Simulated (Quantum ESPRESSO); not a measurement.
TiTeSe:

```xyz
3
Lattice="3.6851 0.0000 0.0000 -1.8426 3.1914 0.0000 0.0000 0.0000 6.6348" Properties=species:S:1:pos:R:3 pbc="T T T"
Te    1.8426    1.0638    1.6698
Se    0.0000    2.1276    5.1062
Ti    0.0000    0.0000    6.4935
```

The cell comes from a database or a generator and needn't be the stable form of this composition.

Base run:

```yaml
Program: Quantum ESPRESSO 7.5
Functional: PBEsol
Potentials_or_basis: GBRV 1.5 PBEsol
Cutoff: 612 eV
Density_cutoff: 4898 eV
k_mesh: 8 × 8 × 4
Occupations: fermi-dirac, width 0.05 eV
Spin: no spin polarisation
```

Its results: band gap on the k mesh none (metal or under the smearing width); pressure -2.6 GPa; largest force 0.091 eV/Å.

Question: The run is repeated on the same cell with these changes: functional from PBEsol to LDA; potentials or basis from GBRV 1.5 PBEsol to GBRV 1.5 LDA. What comes out?

Answer: Band gap on the k mesh none (metal or under the smearing width); pressure -4.5 GPa; largest force 0.293 eV/Å.

Caveats: this functional lacks dispersion, which binds the layers, so the pressure and a relaxed spacing across them are unreliable (some runs); spin-orbit coupling is left out, which moves the levels of the heavy elements (some runs).

Wall times with 3 atoms in the input: PBEsol single point, 35 s; LDA band structure, 97 s. They ran on 2 MPI ranks of Arm Neoverse V1. The times give a sense of scale, and aren't a controlled comparison. The hosts were shared with other jobs, which can slow a run.
